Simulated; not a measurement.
## Solid SF6: from lattice energy to sublimation

The calculation used an electronic-structure code, DFT PBE+D3(BJ), scalar-relativistic, plane waves, PAW.

Plane waves to 420 eV, a k mesh through Γ of 6×6×6 on the computed 7-atom cell and Gaussian smearing (0.02 eV); no spin polarisation.

```
CELL_PARAMETERS angstrom
-2.97882 2.97882 2.97882
2.97882 -2.97882 2.97882
2.97882 2.97882 -2.97882
ATOMIC_POSITIONS crystal
S 0.00000 0.00000 0.00000
F 0.73246 0.73246 0.00000
F 0.26754 0.26754 0.00000
F 0.00000 0.26754 0.26754
F 0.00000 0.73246 0.73246
F 0.73246 0.00000 0.73246
F 0.26754 0.00000 0.26754
```

The relaxed cell holds 1 SF6 at 105.7 Å³ each. Per molecule the crystal lies 0.2353 eV below the molecule frozen in its crystal shape, and that shape lies 0.0001 eV above the relaxed free molecule.

Problem. Put the lattice energy together, estimate the enthalpy of sublimation and the cohesive energy density, and say what binds the crystal.

Solution. E_latt = −0.2353 + 0.0001 = -0.2352 eV = -22.7 kJ/mol: the molecule pays 0.0 % of its binding as strain. For rigid molecules with classical lattice modes the gas has 3 RT of translation and rotation plus RT of pV, the crystal 6 RT in its lattice modes, so ΔH_sub ≈ −E_latt − 2RT = 22.7 − 5.0 = 17.7 kJ/mol at 298 K (a solid that melts lower is measured colder, with a smaller RT term). The cohesive energy density is −E_latt per molar volume, 22.7 kJ/mol / 63.7 cm³/mol = 356 MPa, and its root, 19 MPa^½, is the solid's counterpart of a solubility parameter (the liquid's is smaller). The D3 term adds -0.223 eV between molecules, 95 % of the binding at this geometry: the functional alone binds little or not at all here. The share depends on the functional that the correction is paired with. The Kohn–Sham gap is 6.63 eV in the free molecule, 6.66 eV in the molecule frozen in its crystal shape and 5.96 eV on the crystal's mesh. From the frozen molecule to the crystal it shows a narrowing, by band width and the neighbours' field; the polarisation that lowers true ionisation gaps in solids isn't in these levels.

Quantum lattice modes, thermal expansion and changes of the internal vibrations are left out, each worth up to a few kJ/mol.

Cost: 3 runs of about 0.59 core-minutes in all, on Arm Neoverse V2 (shared hosts).